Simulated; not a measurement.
Crystal: CrAgS2.

```xyz
4
Lattice="1.7487 1.0096 6.8270 -1.7487 1.0096 6.8270 0.0000 -2.0192 6.8270" Properties=species:S:1:pos:R:3 pbc="T T T"
Ag    0.0000    0.0000   17.2860
Cr    0.0000    0.0000    0.0000
S     0.0000    0.0000    5.4459
S     0.0000    0.0000   14.9245
```

| Property | Result |
| --- | --- |
| Program | unnamed code |
| Task | relaxation of cell and atoms |
| Functional | RPBE |
| Dispersion | D4 |
| Potentials or basis | built-in PAW |
| Cutoff | 420 eV (not typed: the program's choice for these potentials) |
| k mesh | 9 × 9 × 9 |
| Occupations | fermi-dirac, width 0.05 eV |
| Spin | collinear spin, ferromagnetic start |
| Starting moments | [0.0, 3.0, 0.0, 0.0] μB |

At the start: volume 18.08 Å³/atom.

Task: How do energy, volume and symmetry change on relaxing?

Result: It ends after 7 steps and the volume is 17.25 Å³/atom (-4.6 %); space group R3m (No. 160, to 0.05 Å); moment 3.00 μB per cell.

The path:
| step | energy change (eV) | largest force (eV/Å) | volume (Å³) |
| --- | --- | --- | --- |
| 1 | 0.0000 | 0.6315 | 72.32 |
| 2 | -0.0588 | 0.2197 | 69.46 |
| 3 | -0.0627 | 0.0192 | 68.92 |
| 4 | -0.0628 | 0.0060 | 68.96 |
| 5 | -0.0618 | 0.0059 | 68.96 |
| 6 | -0.0618 | 0.0013 | 68.99 |
| 7 | -0.0618 | 0.0013 | 68.99 |

Final structure:
```
Ag Cr S
1.0
     1.71140    0.98808    6.79947
    -1.71140    0.98808    6.79947
     0.00000   -1.97615    6.79947
Ag Cr S
1 1 2
Direct
  0.84479 0.84479 0.84479
  0.99940 0.99940 0.99940
  0.26669 0.26669 0.26669
  0.72773 0.72773 0.72773
```

Caveat: the plane-wave basis is chosen anew once the cell has moved, so the energies of steps on either side of that aren't comparable; a cell with one magnetic atom can't hold antiferromagnetic order, which such compounds often take; the PAW data sets come from PBE, with cores solved anew for the run's functional, which leaves a small shift of forces and pressure.

Cost: the RPBE+D4 cell relaxation behind this (4 atoms in its input) took 71 s (wall time) on 2 threads of Intel Xeon Platinum 8488C (Sapphire Rapids), with a peak memory of 0.7 GiB. Launch command: `dft run input.yaml --threads 2 --pin off --max-ram 5632MiB --backend cpu --events-out ev --progress --plain --runs-dir out`. The host was shared with other jobs. The program was a development build.
